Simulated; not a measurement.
# YbO: frozen-core PAW against all-electron methods

```
Yb O
1.0
     0.00000    2.37453    2.37453
     2.37453    0.00000    2.37453
     2.37453    2.37453    0.00000
Yb O
1 1
Direct
  0.00000 0.00000 0.00000
  0.50000 0.50000 0.50000
```

Atom numbers follow the list: Yb1, O2.

Conventional cell: a = 4.749 Å, b = 4.749 Å, c = 4.749 Å, α = 90.00°, β = 90.00°, γ = 90.00°. Yb (atom 1) is surrounded by 6 O at 2.37 Å. O (atom 2) is surrounded by 6 Yb at 2.37 Å.

The cell is the one relaxed in the Materials Project (mp-1216), not relaxed further here; entries there can be hypothetical.

Where the f shell is localised, expect the real compound to differ from this run without U.

Spin–orbit coupling is left out, though it moves levels of the heavy atoms by tenths of an eV or more.

Levels of theory: DFT, LDA, PAW with the program's default frozen-core files, scalar-relativistic; DFT, LDA, all-electron PAW with datasets made for the crystal, scalar-relativistic; DFT, LDA, all-electron LAPW, scalar-relativistic.

For PAW: a Γ-centred 10×10×10 k mesh, Fermi–Dirac smearing of 0.01 eV, cutoff 420 eV, no spin polarisation; the PAW files were made with PBE, and the program remakes their frozen cores for this functional. The crystal-made all-electron datasets (AE datasets) take a cutoff of 340 eV at this cell. LAPW targets a basis error of 0.5 meV/atom. The runs share mesh, smearing and spin set-up. Plane-wave (PAW) pressures include the program's estimate of the Pulay term.

Stress and pressure are positive in compression.

Levels count from the Fermi level.

| quantity | PAW | AE datasets | LAPW |
| --- | --- | --- | --- |
| pressure (GPa) | -7.28 | -7.23 | -7.23 |
| highest filled level at W (eV) | -0.238 | -0.238 | -0.238 |
| lowest empty level at W (eV) | 2.665 | 2.669 | 2.669 |
| highest filled level at U (eV) | -0.171 | -0.171 | -0.171 |
| lowest empty level at U (eV) | 1.210 | 1.213 | 1.213 |
| highest filled level at Γ (eV) | -0.095 | -0.087 | -0.087 |
| lowest empty level at Γ (eV) | 0.039 | 0.039 | 0.039 |

PAW's pressure differs from the LAPW value by -0.05 GPa.

Run times: 3 timed runs behind this (inputs of 2 atoms) took 8.1 to 14 s of wall time each, on one thread (processor not recorded). The program was a development build.
